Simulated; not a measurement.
Here is a calculation.

input.yaml

```yaml
crystal:
  lattice:
    - [6.6350096902, -1.9927788869, 0.0]
    - [6.6350096902, 1.9927788869, 0.0]
    - [-2.0763673399, 0.0, 6.7443524632]
  atoms:
    - { symbol: Zr, position: [0.89897747, 0.89897747, 0.78825002] }
    - { symbol: Zr, position: [0.80723488, 0.80723488, 0.21204798] }
    - { symbol: Zr, position: [0.19276512, 0.19276512, 0.78795202] }
    - { symbol: Zr, position: [0.10102253, 0.10102253, 0.21174998] }
    - { symbol: O, position: [0.94100373, 0.94100373, 0.12188958] }
    - { symbol: O, position: [0.35592178, 0.35592178, 0.79074856] }
    - { symbol: O, position: [0.8701711, 0.8701711, 0.49545385] }
    - { symbol: O, position: [0.73976128, 0.73976128, 0.85403221] }
    - { symbol: O, position: [0.26023872, 0.26023872, 0.14596779] }
    - { symbol: O, position: [0.1298289, 0.1298289, 0.50454615] }
    - { symbol: O, position: [0.64407822, 0.64407822, 0.20925144] }
    - { symbol: O, position: [0.05899627, 0.05899627, 0.87811042] }
hamiltonian:
  xc: pbe
  pseudopotentials: { kind: paw }
kpoints:
  mp_grid: { grid: [5, 5, 3] }
scf:
  occupations: { method: fermi_dirac, width: 0.05 }
output:
  forces: true
  stress: true
  eigenvalues: true
```

Potentials or basis: built-in PAW.

Command:

```console
$ dft run input.yaml --threads 4 --pin off --max-ram 11264MiB --backend cpu --events-out ev --progress --plain --runs-dir out
```

Predict the band gap on the k mesh.

4.45 eV, indirect (least direct gap 4.64 eV).

What does it give for the largest force?

0.085 eV/Å.

What does it give for the pressure?

2.5 GPa.

Forces in eV/Å, atoms in the order of the input:
```
Zr   0.051  0.000  0.031
Zr   0.046  0.000  0.038
Zr  -0.046  0.000 -0.038
Zr  -0.051  0.000 -0.031
O    0.044  0.000  0.072
O    0.077  0.000 -0.036
O    0.048  0.000  0.011
O   -0.045  0.000 -0.035
O    0.045  0.000  0.035
O   -0.048  0.000 -0.011
O   -0.077  0.000  0.036
O   -0.044  0.000 -0.072
```

Caveat: odd divisions of the mesh miss points on the zone boundary, where band edges often lie, so the gap on the mesh can be too wide; the pressure holds a Pulay correction of +0.6 GPa for the finite cutoff. A k mesh can miss the band edges.

The PBE single point behind this (12 atoms in its input) took 4.2 s (wall time) on 4 threads of Arm Neoverse V2, with a peak memory of 0.69 GiB. The host was shared with other jobs. The program was a development build.
